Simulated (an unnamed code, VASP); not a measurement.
**Two plane-wave programs on Li2S**

```
Li S
1.0
     0.00000    2.82744    2.82744
     2.82744    0.00000    2.82744
     2.82744    2.82744    0.00000
Li S
2 1
Cartesian
  4.2412 4.2412 4.2412
  1.4137 1.4137 1.4137
  0.0000 0.0000 0.0000
```

The cell comes from a database or a generator and needn't be the stable form of this composition.

Alike in both runs: functional PBEsol; k mesh 8 × 8 × 8; occupations gaussian, width 0.02 eV; no spin polarisation.

The unnamed code relaxed the structure, and its values are those at the end. VASP's run is a single point on that final structure, the one shown.

```csv
,VASP,unnamed code
version,VASP 6.6.1,unnamed code
potentials or method,"VASP PAW PBE potentials, release 64 (Li_sv, S)","scalar-relativistic, plane waves, PAW"
plane-wave cutoff (eV),520,420
valence electrons in the cell,12,12
```

|  | VASP | unnamed code | unnamed code less VASP |
| --- | --- | --- | --- |
| gap on the k mesh at the Fermi level (eV) | 3.20 | 3.20 | +0.001 |
| least direct gap on the mesh (eV) | 4.22 | 4.21 | -0.009 |

 A k mesh can miss the band edges.

Cost of the runs:

|  | unnamed code | VASP |
| --- | --- | --- |
| wall time | 2.1 s | not given |
| run on | 4 threads | 1 core |
| processor | Intel Xeon at 2.7 GHz | Intel Xeon 6975P-C (Granite Rapids) |
| launch command | `dft run input.yaml --threads 4 --pin off --max-ram 6144MiB --backend cpu --events-out ev --progress --plain --runs-dir out` | `mpirun -np 1 vasp_std > vasp.out` |

Each run was timed once on a shared host, so it is rough. The unnamed code's time covers its whole relaxation, of 4 steps. The unnamed code was a development build. These times show the scale of the cost.
